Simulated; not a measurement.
# CaClF: symmetry broken, then relaxed

Level of theory: DFT PBE, scalar-relativistic, plane waves, PAW. Settings: plane waves to 420 eV, k-mesh 6×6×4 (Γ-centred), Gaussian smearing 0.05 eV. No spin polarisation. Energies are free energies at this smearing, counted from the undisturbed cell; pressure is positive in compression.

The starting cell (relaxed at this level; it needn't be the usual structure):

```yaml
crystal:
  lattice:
    - [3.90740, 0.00000, 0.00000]
    - [0.00000, 3.90740, 0.00000]
    - [0.00000, 0.00000, 6.95721]
  atoms:
    - { symbol: Ca, position: [0.50000, 0.00000, 0.19304] }
    - { symbol: Ca, position: [0.00000, 0.50000, 0.80696] }
    - { symbol: Cl, position: [0.50000, 0.00000, 0.64581] }
    - { symbol: Cl, position: [0.00000, 0.50000, 0.35419] }
    - { symbol: F, position: [0.00000, 0.00000, 0.00000] }
    - { symbol: F, position: [0.50000, 0.50000, 0.00000] }
```

The atoms are displaced (Å, in the unstrained cell):

```csv
atom,ux,uy,uz
Ca1,0.000,0.005,-0.003
Ca2,0.008,0.007,-0.011
Cl3,-0.012,-0.011,-0.007
Cl4,0.002,-0.003,0.014
F5,0.003,0.001,0.008
F6,-0.001,0.001,-0.001
```

The cell is strained by (0.0177, -0.0316, 0.0140, 0.0439, 0.0503, 0.0069) (xx, yy, zz, yz, xz, xy; engineering shear). Cell and atoms are then relaxed.

Q: Does the relaxation return to the undisturbed structure?

A: Yes (up to a choice of domain or origin): same space group and volume, and an energy 0.0 meV/atom from it. The disturbance itself cost 13.7 meV/atom. The final space group reads P4/nmm (tolerance 0.05 Å) and the volume changes by 0.03 %.

Final structure:

```xyz
6
Lattice="3.9053 0.0001 0.0009 0.0000 3.9041 0.0012 0.0013 0.0018 6.9694" Properties=species:S:1:pos:R:3 pbc="T T T"
Ca    1.9525    3.9038    1.3455
Ca    0.0015    1.9540    5.6262
Cl    1.9535    0.0013    4.5030
Cl    3.9057    1.9526    2.4683
F     3.9064    0.0020    6.9702
F     1.9528    1.9519    0.0011
```

The relaxation, step by step (energy from the first step; small jumps at an unchanged geometry come where the plane waves are selected anew for the new cell):

```csv
step,ΔE (meV/atom),largest force component (eV/Å),pressure (GPa)
1,0.0,0.167,0.41
2,-7.6,0.289,-0.08
3,-12.7,0.080,0.05
4,-12.9,0.019,0.07
5,-12.9,0.001,0.01
6,-13.6,0.001,0.07
7,-13.7,0.000,0.01
8,-13.7,0.000,0.01
```

Cost: 3 runs of about 6.8 core-minutes in all, on Intel Xeon Processor @ 2.50GHz (Skylake/Cascade Lake) (shared hosts).